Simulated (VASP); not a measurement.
Write the native input for VASP 6.6.1 that does the following.

- Task: single point
- Functional: PBE
- Potentials or basis: VASP PAW PBE potentials, release 64 (Mn_pv, Sn_d, N)
- Cutoff: 520 eV
- k mesh: 10 × 10 × 10
- Occupations: gaussian, width 0.05 eV
- Spin: no spin polarisation
- Dipole correction: no
- Further INCAR settings: ALGO = Fast; EDIFF = 1e-06; NBANDS = 37

The structure of Mn3SnN lies in POSCAR:

```
Mn3SnN
1.0
    3.8538279215      0.0000000000      0.0000000000
    0.0000000000      3.8538279215      0.0000000000
    0.0000000000      0.0000000000      3.8538279215
Mn Sn N
3 1 1
Direct
    0.0000000000      0.5000000000      0.5000000000
    0.5000000000      0.0000000000      0.5000000000
    0.5000000000      0.5000000000      0.0000000000
    0.0000000000      0.0000000000      0.0000000000
    0.5000000000      0.5000000000      0.5000000000
```

The input as run:

INCAR

```
ALGO     = Fast           # electronic algorithm
EDIFF    = 1E-6           # SCF threshold, eV
ENCUT    = 520            # plane-wave cutoff, eV
GGA      = PE             # functional
ISIF     = 2              # what is computed and relaxed
ISMEAR   = 0              # smearing method
LASPH    = T              # aspherical terms in the spheres
LCHARG   = F              # write CHGCAR
LREAL    = F              # projectors in reciprocal space
LWAVE    = F              # write WAVECAR
NBANDS   = 37             # bands
NELM     = 100            # most SCF steps
PREC     = Accurate       # precision mode
SIGMA    = 0.05           # smearing width, eV
```

KPOINTS

```
k-points
0
Gamma
  10 10 10
```

Potentials or basis: VASP PAW PBE potentials, release 64 (Mn_pv, Sn_d, N).

Launch:

```bash
$ cat potpaw_PBE.64/Mn_pv/POTCAR potpaw_PBE.64/Sn_d/POTCAR potpaw_PBE.64/N/POTCAR > POTCAR
$ mpirun -np 1 vasp_std > vasp.out
```

It gave:

```
Pressure               : 0.5 GPa
Band gap on the k mesh : none (metal or under the smearing width)
```

Caveat: the run has no spin polarisation.

It took 110 s on 1 thread of Intel(R) Xeon(R) Platinum 8488C (Sapphire Rapids), on a shared host, peak memory 0.23 GiB.
